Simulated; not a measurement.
Input and command of a calculation (plane waves; scalar-relativistic PAW potentials unless the input names others):

```yaml
crystal:
  lattice:
    - [3.5164138035, -1.8962263072, 0.0024043942]
    - [3.5164138035, 1.8962263072, 0.0024043942]
    - [-1.6565495736, 0.0, 10.7703194838]
  atoms:
    - { symbol: Yx, position: [0.5963478454, 0.5963478454, 0.8653323261] }
    - { symbol: "Y", position: [0.4036521546, 0.4036521546, 0.1346676739] }
    - { symbol: C, position: [0.9131458999, 0.9131458999, 0.965684896] }
    - { symbol: C, position: [0.0868541001, 0.0868541001, 0.034315104] }
    - { symbol: Br, position: [0.2118470502, 0.2118470502, 0.6903684879] }
    - { symbol: Br, position: [0.7881529498, 0.7881529498, 0.3096315121] }
basis:
  ecutwfc: 420
kpoints:
  mp_grid: { grid: [12, 12, 4] }
hamiltonian:
  xc: pbe
scf:
  occupations: { method: gaussian, width: 0.1 }
  max_iter: 50
output:
  forces: true
  eigenvalues: true
  stress: true
```

```bash
dft run input.yaml --threads 1 --pin off --max-ram 2560MiB --backend cpu --events-out ev --progress --plain --runs-dir out
```

**Question.** What will the program do with this input?

**Answer.** The program refuses it, because of an unknown element (crystal.atoms[0].symbol: "Y" → "Yx"). With the sound run's settings it is accepted.

Abridged log:
```
Error: YAML parse error: error: line 7 column 17: `Yx` is not an element symbol (H … Og, case-exact)
 --> <input>:7:17
  |
5 |     - [-1.6565495736, 0.0, 10.7703194838]
6 |   atoms:
7 |     - { symbol: Yx, position: [0.5963478454, 0.5963478454, 0.8653323261] }
  |                 ^ `Yx` is not an element symbol (H … Og, case-exact)
8 |     - { symbol: "Y", position: [0.4036521546, 0.4036521546, 0.1346676739] }
9 |     - { symbol: C, position: [0.9131458999, 0.9131458999, 0.965684896] }
  |
```